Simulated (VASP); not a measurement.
# Relaxation of the cell: which force threshold EDIFFG (eV/Å) is enough?

VASP 6.6.1, relaxation of the cell with PBE. Wanted: cell lengths a, b, c within 0.2 %; volume within 0.4 %.

Each entry is the loosest tested value from which on all tighter ones lie within half of the tolerance of the tightest run of that material's series.

In 9 of the 9 materials the cell lengths a, b, c asks for a tighter value than the volume.

| Material | Cell lengths a, b, c: force threshold EDIFFG (eV/Å) | Volume: force threshold EDIFFG (eV/Å) |
|---|---|---|
| AlFe (P1) | -0.005 | -0.02 |
| As (P1) | -0.005 | -0.02 |
| Cu (P-1) | -0.005 | ≤ -0.05 |
| Sn (P-1) | -0.01 | ≤ -0.05 |
| PbSe (P1) | -0.01 | ≤ -0.05 |
| Sb (P-1) | -0.01 | ≤ -0.05 |
| Be (P-1) | -0.01 | -0.02 |
| InP (P1) | -0.01 | ≤ -0.05 |
| ZnS (P1) | -0.02 | ≤ -0.05 |

A ≤ means that even the loosest run tried was enough; a > means that the value before the tightest run was still off, so the need isn't settled.

## The tuned input of one series: As (P1), relaxation of the cell

PBE, relaxation of the cell; PAW potentials As (PBE set).

INCAR.step1:
```
PREC = Normal
ENCUT = 300
EDIFF = 1E-7
ISMEAR = 1
SIGMA = 0.1
LREAL = F
LASPH = T
NELM = 100
ALGO = Normal
LWAVE = F
LCHARG = F
IBRION = 1
NSW = 60
ISIF = 3
EDIFFG = -0.005
POTIM = 0.5
KPAR = 8
NELMIN = 5
```

INCAR.step2:
```
PREC = Normal
ENCUT = 300
EDIFF = 1E-7
ISMEAR = 1
SIGMA = 0.1
LREAL = F
LASPH = T
NELM = 100
ALGO = Normal
LWAVE = F
LCHARG = F
NSW = 0
ISIF = 2
KPAR = 8
```

KPOINTS:
```
k-points
0
Gamma
  8 8 6
```

POSCAR.step1:
```
As
1.0
    1.8847130000     -5.6741720000     -0.0368780000
    1.8523080000      5.6634200000      0.0322670000
   -0.0056470000      0.0280980000      4.5776090000
As
4
Direct
    0.3953800000      0.6168760000      0.5592900000
    0.8794690000      0.1014920000      0.9401890000
    0.6077620000      0.3877430000      0.4395550000
    0.1173900000      0.8938900000      0.0609660000
```

POSCAR.step2:
```
As
1.0
    1.8505536969     -5.7085835247     -0.0074133993
    1.8591569752      5.7115748474      0.0071802098
   -0.0001162696      0.0059271531      4.6663676495
As
4
Direct
    0.3928484028      0.6058964331      0.5674478553
    0.8934707828      0.1054061039      0.9312389157
    0.6065829728      0.3946664810      0.4325477270
    0.1070988415      0.8940319820      0.0687655021
```

Commands (each step's output is kept before the next begins):
```
cat potpaw_PBE.64/As/POTCAR > POTCAR
cp INCAR.step1 INCAR
cp POSCAR.step1 POSCAR
mpirun -np 8 vasp_std > vasp.out
cp CONTCAR POSCAR
cp INCAR.step2 INCAR
cp POSCAR.step2 POSCAR
mpirun -np 8 vasp_std > vasp.out
```

Space groups are those of the cells as run; some cells were distorted on purpose.

Cost: 9 timed runs behind this (PBE relaxation) took 12 to 99 min of wall time each (median 50 min), on 4 to 8 MPI ranks of various Intel Xeon processors. The hosts were shared with other jobs, which can slow a run.
